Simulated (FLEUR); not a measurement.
# SnS (Cmcm) in FLEUR: notebook

Runs on SnS. Level: PBEsol. Tasks: equation of state.

All numbers are computed with FLEUR MaX-R8.1 (later development tree); they aren't measurements. Logs are shortened: lines on timing, memory, paths and dates and some standing lists are left out, and cuts for length are marked.

## (1) Starting point

Symmetry: Cmcm, No. 63, orthorhombic system. The conventional cell has a = 4.148 Å, b = 11.480 Å, c = 4.177 Å, α = 90.00°, β = 90.00°, γ = 90.00°. Around Sn (site symmetry m2m) lie 5 S at 2.63 to 2.96 Å. S (site symmetry m2m) is surrounded by 5 Sn at 2.63 to 2.96 Å.

Measurements of this composition are mostly on another form, of space group No. 62.

## (2) Equation of state, PBEsol, 23.37 Å³/atom (volume scaled by 0.94)

inp.xml reads:

```xml
<?xml version="1.0" encoding="UTF-8" standalone="no"?>
<fleurInput fleurInputVersion="0.39">
   <comment>
      SnS                                                                                                 
   </comment>
   <calculationSetup>
      <cutoffs Kmax="4.83" Gmax="15.0" GmaxXC="15.0" numbands="0"/>
      <scfLoop itmax="60" minDistance="0.00001" maxIterBroyd="15" imix="Anderson" alpha="0.05" precondParam="0.0" spinf="2.0" sdNocoIR="T"/>
      <coreElectrons ctail="T" frcor="F" kcrel="0" coretail_lmax="0"/>
      <xcFunctional name="PBEs" relativisticCorrections="F"/>
      <magnetism jspins="1"/>
      <soc l_soc="F" theta="0.0" phi="0.0" spav="F"/>
      <expertModes spex="0" secvar="F"/>
      <geometryOptimization l_f="F" forcealpha="1.0" forcemix="BFGS" epsdisp="0.00001" epsforce="0.00001"/>
      <ldaU l_linMix="F" mixParam="0.05" spinf="1.0"/>
   </calculationSetup>
   <cell>
      <bzIntegration valenceElectrons="56.0" mode="hist" fermiSmearingEnergy="0.00183747">
         <kPointListSelection listName="default-1"/>
         <!-- k-points included here -->
         <xi:include xmlns:xi="http://www.w3.org/2001/XInclude" href="kpts.xml"> </xi:include>
      </bzIntegration>
      <!-- symmetry operations included here -->
      <xi:include xmlns:xi="http://www.w3.org/2001/XInclude" href="sym.xml"> </xi:include>
      <bulkLattice scale="0.9795861087">
         <bravaisMatrix>
            <row-1>    3.9192919824203996   -10.8470279552040001     0.0000000000000000</row-1>
            <row-2>    3.9192919824203996    10.8470279552040001     0.0000000000000000</row-2>
            <row-3>    0.0000000000000000     0.0000000000000000     7.8933860224541990</row-3>
         </bravaisMatrix>
      </bulkLattice>
   </cell>
   <atomSpecies>
      <species name="Tin (Sn)" element="Sn" atomicNumber="50">
         <mtSphere radius="2.43" gridPoints="829" logIncrement="0.016"/>
         <atomicCutoffs lmax="10" lnonsphr="10"/>
         <electronConfig flipSpins="F">
            <coreConfig>(1s1/2) (2s1/2) (2p1/2) (2p3/2) (3s1/2) (3p1/2) (3p3/2) (3d3/2) (3d5/2)</coreConfig>
            <valenceConfig>(4s1/2) (4p1/2) (4p3/2) (5s1/2) (4d3/2) (4d5/2) (5p1/2) (5p3/2)</valenceConfig>
            <stateOccupation state="(5p1/2)" spinUp="0.333333" spinDown="0.333333"/>
            <stateOccupation state="(5p3/2)" spinUp="0.666667" spinDown="0.666667"/>
         </electronConfig>
         <energyParameters s="5" p="5" d="4" f="4"/>
         <lo type="SCLO" l="0" n="4" eDeriv="0"/>
         <lo type="SCLO" l="1" n="4" eDeriv="0"/>
         <lo type="SCLO" l="1" n="4" eDeriv="1"/>
         <lo type="SCLO" l="2" n="4" eDeriv="2"/>
         <lo type="SCLO" l="3" n="4" eDeriv="2"/>
      </species>
      <species name="Sulfur (S)" element="S" atomicNumber="16">
         <mtSphere radius="2.03" gridPoints="691" logIncrement="0.017"/>
         <atomicCutoffs lmax="8" lnonsphr="8"/>
         <electronConfig flipSpins="F">
            <coreConfig>(1s1/2) (2s1/2) (2p1/2) (2p3/2)</coreConfig>
            <valenceConfig>(3s1/2) (3p1/2) (3p3/2)</valenceConfig>
            <stateOccupation state="(3p1/2)" spinUp="0.666667" spinDown="0.666667"/>
            <stateOccupation state="(3p3/2)" spinUp="1.333333" spinDown="1.333333"/>
         </electronConfig>
         <energyParameters s="3" p="3" d="3" f="4"/>
         <lo type="SCLO" l="0" n="3" eDeriv="2"/>
         <lo type="SCLO" l="1" n="3" eDeriv="2"/>
         <lo type="SCLO" l="2" n="3" eDeriv="2"/>
         <lo type="SCLO" l="3" n="4" eDeriv="2"/>
      </species>
   </atomSpecies>
   <atomGroups>
      <atomGroup species="Tin (Sn)">
         <relPos label="                   1">3.000/25.000 -3.000/25.000 -1.000/4.000</relPos>
         <relPos label="                   2">-3.000/25.000 3.000/25.000 1.000/4.000</relPos>
         <force calculate="T" relaxXYZ="TTT"/>
      </atomGroup>
      <atomGroup species="Sulfur (S)">
         <relPos label="                   3">.3490000000 -.3490000000 -1.000/4.000</relPos>
         <relPos label="                   4">-.3490000000 .3490000000 1.000/4.000</relPos>
         <force calculate="T" relaxXYZ="TTT"/>
      </atomGroup>
   </atomGroups>
   <output dos="F" band="F" slice="F">
      <checks vchk="F" cdinf="F"/>
      <bandDOS minEnergy="-.5*Htr" maxEnergy="0.5*Htr" sigma="0.015" storeEVData="T"/>
      <vacuumDOS vacdos="F" integ="F" star="F" nstars="0" locx1="0.0" locy1="0.0" locx2="0.0" locy2="0.0" nstm="0" tworkf="0.0"/>
      <unfoldingBand unfoldBand="F" supercellX="1" supercellY="1" supercellZ="1"/>
      <plotting iplot="0" polar="F">
         <plot TwoD="T" vec1="  1.0  0.0  0.0" vec2="  0.0  1.0  0.0" vec3="  0.0  0.0  1.0" zero="  0.0  0.0  0.0" file="plot"/>
      </plotting>
      <chargeDensitySlicing numkpt="0" minEigenval="0.0" maxEigenval="0.0" nnne="0" pallst="F"/>
      <specialOutput eonly="F"/>
      <moessbauerParams electricFieldGradient="T" isomerShift="T" coreHyperfine="T" valenceHyperfine="T"/>
      <magneticCircularDichroism mcd="F" energyLo="-10.0" energyUp="0.0"/>
   </output>
  <!-- We include the file relax.xml here to enable relaxations (see documentation) -->
  <xi:include xmlns:xi="http://www.w3.org/2001/XInclude" href="relax.xml"> <xi:fallback/> </xi:include>
</fleurInput>
```

Potentials or basis: all-electron, FLAPW.

The run is started by

```bash
inpgen -f crystal.txt -profile fastHighL
# inp.xml edited to the form shown
mpirun -n 4 fleur_MPI -pe_per_kpt 1
```

The program printed:

```text
Welcome to FLEUR        (www.flapw.de)
      MaX-Release 8.1          (www.max-centre.eu)

 ========== k-point set info ==========
 Selected k-point list: default-1
 k-point list type: mesh
 7 x 7 x 7
 Number of k points: 64

 ------------Calculation Setup---------------------------
 Number of MPI-tasks      :            4
 Number of PE/node        :            4
 Number of OMP-threads    :            1
 Using exactly            1  PE per kpt
 Using exactly            1  PE per kpt
 Using exactly            1  PE per kpt
 k-points in parallel     :            4
 pe's per k-point         :            1
 No of k-point loops      :           16
 Using exactly            1  PE per kpt
 Eigenvalue solver        :       lapack
 Number of basis functions:         1355
 Approximate size of matrices (H+S) per k-point:         0.027 GB
 --------------------------------------------------------
 Iteration:     1   Distance:       6.90737461 me/bohr^3
 Iteration:     2   Distance:       6.10733331 me/bohr^3
 Iteration:     3   Distance:       2.90027040 me/bohr^3
 Iteration:     4   Distance:       1.72741732 me/bohr^3
 Iteration:     5   Distance:       0.81582595 me/bohr^3
 Iteration:     6   Distance:       0.28583177 me/bohr^3
 Iteration:     7   Distance:       0.22587005 me/bohr^3
 Iteration:     8   Distance:       0.07090564 me/bohr^3
 Iteration:     9   Distance:       0.01237810 me/bohr^3
 Iteration:    10   Distance:       0.01175965 me/bohr^3
 Iteration:    11   Distance:       0.00228664 me/bohr^3
 Iteration:    12   Distance:       0.00095723 me/bohr^3
 Iteration:    13   Distance:       0.00053851 me/bohr^3
 Iteration:    14   Distance:       0.00005106 me/bohr^3
 Iteration:    15   Distance:       0.00006156 me/bohr^3
 Iteration:    16   Distance:       0.00005394 me/bohr^3
 Iteration:    17   Distance:       0.00002737 me/bohr^3
 Iteration:    18   Distance:       0.00000783 me/bohr^3

 ********************************************************************
 Run finished successfully
 Stop message:
   all done
 ********************************************************************
```

Wall time 4.5 min (4 MPI ranks of Arm Neoverse V1, shared host).

Results:

| Item | Value |
| --- | --- |
| Free energy | -357827.1280 eV |
| Band gap on the k mesh | 0.56 eV, indirect (least direct gap 0.79 eV) |
| Valence electrons inside the program's atomic spheres | Sn 19.61; S 3.94 (radii Sn 2.43, S 2.03 bohr) |

Caveat: spin-orbit coupling is left out, which moves the levels of the heavy elements; an odd mesh through Γ misses points on the zone boundary, where band edges often lie; the cell was measured hot, at 905 K.

## (3) Equation of state, PBEsol, 23.87 Å³/atom (volume scaled by 0.96)

inp.xml, as its differences from that of step 2:

```diff
@@ -24,3 +24,3 @@
       <xi:include xmlns:xi="http://www.w3.org/2001/XInclude" href="sym.xml"> </xi:include>
-      <bulkLattice scale="0.9795861087">
+      <bulkLattice scale="0.9864848297">
          <bravaisMatrix>
```

Potentials or basis: all-electron, FLAPW.

The run is started by

```bash
inpgen -f crystal.txt -profile fastHighL
# inp.xml edited to the form shown
mpirun -n 4 fleur_MPI -pe_per_kpt 1
```

Run time: 4.7 min. Hardware: 4 MPI ranks of Arm Neoverse V1, shared host.

Results (log left out):

- Free energy: -357827.1080 eV
- Band gap on the k mesh: 0.65 eV, indirect (least direct gap 0.83 eV)
- Valence electrons inside the program's atomic spheres: Sn 19.60; S 3.93 (radii Sn 2.43, S 2.03 bohr)

Caveat: spin-orbit coupling is left out, which moves the levels of the heavy elements; an odd mesh through Γ misses points on the zone boundary, where band edges often lie; the cell was measured hot, at 905 K.

## (4) Equation of state, PBEsol, 24.37 Å³/atom (volume scaled by 0.98)

inp.xml, as its differences from that of step 3:

```diff
@@ -24,3 +24,3 @@
       <xi:include xmlns:xi="http://www.w3.org/2001/XInclude" href="sym.xml"> </xi:include>
-      <bulkLattice scale="0.9864848297">
+      <bulkLattice scale="0.9932883884">
          <bravaisMatrix>
```

The run is started by

```bash
inpgen -f crystal.txt -profile fastHighL
# inp.xml edited to the form shown
mpirun -n 4 fleur_MPI -pe_per_kpt 1
```

It took 5 min on 4 MPI ranks of Arm Neoverse V1, shared host.

The run converged. Its results:

```yaml
Free_energy: -357827.0736 eV
Band_gap_on_the_k_mesh: 0.72 eV, indirect (least direct gap 0.87 eV)
Valence_electrons_inside_the_program's_atomic_spheres: Sn 19.59; S 3.93 (radii Sn 2.43, S 2.03 bohr)
```

Caveat: spin-orbit coupling is left out, which moves the levels of the heavy elements; an odd mesh through Γ misses points on the zone boundary, where band edges often lie; the cell was measured hot, at 905 K.

## (5) Equation of state, PBEsol, 24.86 Å³/atom

inp.xml, as its differences from that of step 4:

```diff
@@ -24,3 +24,3 @@
       <xi:include xmlns:xi="http://www.w3.org/2001/XInclude" href="sym.xml"> </xi:include>
-      <bulkLattice scale="0.9932883884">
+      <bulkLattice scale="1.0000000000">
          <bravaisMatrix>
```

The run is started by

```bash
inpgen -f crystal.txt -profile fastHighL
# inp.xml edited to the form shown
mpirun -n 4 fleur_MPI -pe_per_kpt 1
```

Wall time 5.2 min (4 MPI ranks of Arm Neoverse V1, shared host).

The run converged. Its results:

```yaml
Free_energy: -357827.0264 eV
Band_gap_on_the_k_mesh: 0.79 eV, indirect (least direct gap 0.91 eV)
Valence_electrons_inside_the_program's_atomic_spheres: Sn 19.58; S 3.92 (radii Sn 2.43, S 2.03 bohr)
```

Caveat: spin-orbit coupling is left out, which moves the levels of the heavy elements; an odd mesh through Γ misses points on the zone boundary, where band edges often lie; the cell was measured hot, at 905 K.

## (6) Equation of state, PBEsol, 25.36 Å³/atom (volume scaled by 1.02)

inp.xml, as its differences from that of step 5:

```diff
@@ -24,3 +24,3 @@
       <xi:include xmlns:xi="http://www.w3.org/2001/XInclude" href="sym.xml"> </xi:include>
-      <bulkLattice scale="1.0000000000">
+      <bulkLattice scale="1.0066227096">
          <bravaisMatrix>
```

Potentials or basis: all-electron, FLAPW.

The run is started by

```bash
inpgen -f crystal.txt -profile fastHighL
# inp.xml edited to the form shown
mpirun -n 4 fleur_MPI -pe_per_kpt 1
```

It took 5.6 min on 4 MPI ranks of Arm Neoverse V1, shared host.

Results (log left out):

| Property | Result |
| --- | --- |
| Free energy | -357826.9678 eV |
| Band gap on the k mesh | 0.85 eV, indirect (least direct gap 0.94 eV) |
| Valence electrons inside the program's atomic spheres | Sn 19.57; S 3.91 (radii Sn 2.43, S 2.03 bohr) |

Caveat: spin-orbit coupling is left out, which moves the levels of the heavy elements; an odd mesh through Γ misses points on the zone boundary, where band edges often lie; the cell was measured hot, at 905 K.

## (7) Equation of state, PBEsol, 25.86 Å³/atom (volume scaled by 1.04)

inp.xml, as its differences from that of step 6:

```diff
@@ -24,3 +24,3 @@
       <xi:include xmlns:xi="http://www.w3.org/2001/XInclude" href="sym.xml"> </xi:include>
-      <bulkLattice scale="1.0066227096">
+      <bulkLattice scale="1.0131594038">
          <bravaisMatrix>
```

The run is started by

```bash
inpgen -f crystal.txt -profile fastHighL
# inp.xml edited to the form shown
mpirun -n 4 fleur_MPI -pe_per_kpt 1
```

It took 5.8 min on 4 MPI ranks of Arm Neoverse V1, shared host.

It converged, with:

```
Free energy                                           : -357826.8990 eV
Band gap on the k mesh                                : 0.90 eV, indirect (least direct gap 0.98 eV)
Valence electrons inside the program's atomic spheres : Sn 19.56; S 3.90 (radii Sn 2.43, S 2.03 bohr)
```

Caveat: spin-orbit coupling is left out, which moves the levels of the heavy elements; an odd mesh through Γ misses points on the zone boundary, where band edges often lie; the cell was measured hot, at 905 K.

## (8) Equation of state, PBEsol, 26.35 Å³/atom (volume scaled by 1.06)

inp.xml, as its differences from that of step 7:

```diff
@@ -24,3 +24,3 @@
       <xi:include xmlns:xi="http://www.w3.org/2001/XInclude" href="sym.xml"> </xi:include>
-      <bulkLattice scale="1.0131594038">
+      <bulkLattice scale="1.0196128224">
          <bravaisMatrix>
```

The run is started by

```bash
inpgen -f crystal.txt -profile fastHighL
# inp.xml edited to the form shown
mpirun -n 4 fleur_MPI -pe_per_kpt 1
```

Run time: 6.2 min. Hardware: 4 MPI ranks of Arm Neoverse V1, shared host.

Results (log left out):

| Quantity | Value |
| --- | --- |
| Free energy | -357826.8211 eV |
| Band gap on the k mesh | 0.94 eV, indirect (least direct gap 1.01 eV) |
| Valence electrons inside the program's atomic spheres | Sn 19.55; S 3.89 (radii Sn 2.43, S 2.03 bohr) |

Caveat: spin-orbit coupling is left out, which moves the levels of the heavy elements; an odd mesh through Γ misses points on the zone boundary, where band edges often lie; the cell was measured hot, at 905 K.

## (9) Equation of state, PBEsol

Potentials or basis: all-electron, FLAPW.

No new run: the results of the series are fitted here.

Results:

```
Equilibrium volume                        : 23.01 Å³/atom (rough: see the caveat)
Bulk modulus at fixed shape and positions : 65 GPa (rough)
```

Energy against volume, from the lowest point:
```
volume (Å³/atom)  energy (meV/atom)
          23.371               0.00
          23.869               5.00
          24.366              13.60
          24.863              25.40
          25.360              40.05
          25.858              57.25
          26.355              76.71
```

Caveat: the minimum lies near or beyond the end of the volumes run; the cell was scaled at fixed shape and fractional positions, which overstates the stiffness of a crystal with free parameters, most of all of layers and chains; the cell was measured hot, at 905 K.
